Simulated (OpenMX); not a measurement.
Runs of OpenMX 3.8.5 on TiSi. It takes space group Cmmm (No. 65, orthorhombic). The conventional cell has a = 3.705 Å, b = 4.320 Å, c = 3.804 Å, α = 90.00°, β = 90.00°, γ = 90.00°. Ti (site symmetry mmm) is surrounded by 8 Si at 2.66 to 2.88 Å and 4 Ti at 2.85 Å. Si (site symmetry mmm) is surrounded by 8 Ti at 2.66 to 2.88 Å and 4 Si at 2.85 Å. The cell comes from a database or a generator and needn't be the stable form of this composition.

| cell | pressure (GPa) |
| --- | --- |
| Cmmm, 15.22 Å³/atom | -3.9 |
| Cmmm, 15.82 Å³/atom | -7.9 |
| Cmmm, 13.48 Å³/atom | (a) |
| Cmmm, 14.05 Å³/atom | (b) |
| Cmmm, 14.63 Å³/atom | 1.1 |

Alike in all rows: task band structure; level PBE; potentials or basis OpenMX 2013 PBE set, Ti7.0-s3p2d2, Si7.0-s2p2d1, grid cutoff 400 Ry; no spin polarisation; k mesh 7 × 7 × 5; smearing fermi-dirac 0.05 eV.

Problem. Fill in the values left out.

Solution. (a) 14.2; (b) 7.1.

Caveats: the basis of atomic orbitals isn't converged, which shifts pressures, moduli and gaps.

Run times: 5 timed runs behind this (PBE band structure; inputs of 2 atoms) took 72 to 95 s of wall time each (median 83 s), on one thread of Arm Neoverse V1. Launch command: `openmx TiSi.dat -nt 1 > TiSi.std`. The hosts were shared with other jobs.
